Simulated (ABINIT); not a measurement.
TiSeS:

```
Se Ti S
1.0
     3.48827    0.00000    0.00000
    -1.74413    3.02093    0.00000
     0.00000    0.00000    6.18189
Se Ti S
1 1 1
Cartesian
  1.7441 1.0070 1.5035
  0.0000 2.0140 6.0952
  0.0000 0.0000 4.7651
```

The cell comes from a database or a generator and needn't be the stable form of this composition.

Base run:

| Property | Result |
| --- | --- |
| Program | ABINIT 10.8.3 (patched build) |
| Functional | PBEsol |
| Potentials or basis | PseudoDojo NC SR PBEsol v0.4.1 standard |
| Cutoff | 1170 eV |
| k mesh | 9 × 9 × 5 |
| Occupations | fermi-dirac, width 0.05 eV |
| Spin | no spin polarisation |

Its results: band gap on the k mesh none (metal or under the smearing width); pressure -2.8 GPa; largest force 0.151 eV/Å.

Question: The run is repeated on the same cell with these changes: functional from PBEsol to LDA; potentials or basis from PseudoDojo NC SR PBEsol v0.4.1 standard to JTH PAW LDA v2.0; cutoff from 1170 eV to 544 eV; valence electrons from 34 to 24. What comes out?

Answer: Band gap on the k mesh none (metal or under the smearing width); pressure -5.1 GPa; largest force 0.299 eV/Å.

Caveats: this functional lacks dispersion, which binds the layers, so the pressure and a relaxed spacing across them are unreliable (some runs).

Wall times with 3 atoms in the input: LDA band structure, 96 s; PBEsol band structure, 8.4 min. They ran on one thread of Arm Neoverse V2. Launch command: `abinit run.abi > log 2>&1`. Each time covers all that its run computed. The hosts were shared with other jobs, which can slow a run.
